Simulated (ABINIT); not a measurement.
The system is TaN.

```xyz
2
Lattice="0.0000 2.2113 2.2113 2.2113 0.0000 2.2113 2.2113 2.2113 0.0000" Properties=species:S:1:pos:R:3 pbc="T T T"
Ta    2.2113    2.2113    2.2113
N     0.0000    0.0000    0.0000
```

The cell comes from a database or a generator and needn't be the stable form of this composition.

Base run:

| Item | Value |
| --- | --- |
| Program | ABINIT 10.8.3 (patched build) |
| Functional | SOGGA |
| Potentials or basis | JTH PAW PBE v2.0 |
| Cutoff | 707 eV |
| k mesh | 10 × 10 × 10 |
| Occupations | fermi-dirac, width 0.05 eV |
| Spin | spin-orbit coupling, no magnetisation |

Its results: band gap on the k mesh none (metal or under the smearing width); pressure -12.3 GPa.

Q: The run is repeated on the same cell with these changes: functional from SOGGA to PBEsol. What comes out?

A: Band gap on the k mesh none (metal or under the smearing width); pressure -9.9 GPa.

Caveats: the PAW data sets were made with another functional, which shifts forces and pressure a little.

Wall-clock times with 2 atoms in the input: PBEsol band structure with spin-orbit coupling, 3.8 min; SOGGA band structure with spin-orbit coupling, 4 min. They ran on one thread of Intel Xeon 6975P-C (Granite Rapids). Each time covers all that its run computed. The hosts were shared with other jobs.
